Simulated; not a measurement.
Equation of state of YbAg

Space group Pm-3m (No. 221). a = 3.644 Å, b = 3.644 Å, c = 3.644 Å, α = 90.00°, β = 90.00°, γ = 90.00°
| atom | site | symmetry | x | y | z |
| --- | --- | --- | --- | --- | --- |
| Yb | 1b | m-3m | 0.5000 | 0.5000 | 0.5000 |
| Ag | 1a | m-3m | 0.0000 | 0.0000 | 0.0000 |

The runs use the primitive cell with vectors (3.644, 0.000, 0.000), (0.000, 3.644, 0.000), (0.000, 0.000, 3.644) Å, to which the k mesh refers.

The structure is cubic, space group Pm-3m (No. 221). The conventional cell has a = 3.644 Å, b = 3.644 Å, c = 3.644 Å, α = 90.00°, β = 90.00°, γ = 90.00°. Around Yb (site symmetry m-3m) lie 8 Ag at 3.16 Å. Ag (site symmetry m-3m) is surrounded by 8 Yb at 3.16 Å.

The cell is the one relaxed in the Materials Project (mp-2266), not relaxed further here; entries there can be hypothetical.

Semilocal functionals without a Hubbard term describe localised f shells poorly; where the shell is localised, the real material differs.

No spin–orbit coupling, which matters for the heavy atoms here.

All numbers are computed: DFT, LDA, all-electron LAPW, scalar-relativistic; DFT, LDA, PAW with the program's default frozen-core files, scalar-relativistic.

For LAPW: a Γ-centred 10×10×10 k mesh, Fermi–Dirac smearing of 0.05 eV, basis error target 1 meV/atom, no spin polarisation. PAW takes a cutoff of 420 eV at this cell (files made with PBE, cores remade for this functional). The runs share mesh, smearing and spin set-up. Plane-wave (PAW) pressures include the program's estimate of the Pulay term.

The cell above is scaled evenly, with fractional coordinates and shape held.

```csv
V/V(cell),V (Å³/atom),"P, LAPW (GPa)","P, PAW (GPa)"
0.9500,22.980,-3.37,-3.37
0.9750,23.585,-4.55,-4.55
1.0000,24.190,-5.55,-5.55
1.0250,24.795,-6.39,-6.39
1.0500,25.399,-7.09,-7.09
```

Run times: 10 timed runs behind this (inputs of 2 atoms) took 6.1 to 44 s of wall time each (median 24 s), on one thread of Arm Neoverse V1. Launch command: `dft run input.yaml --threads 1 --pin off --max-ram 3072MiB --backend cpu --events-out ev --progress --plain --runs-dir out`. The hosts were shared, so the times are rough. The program was a development build.
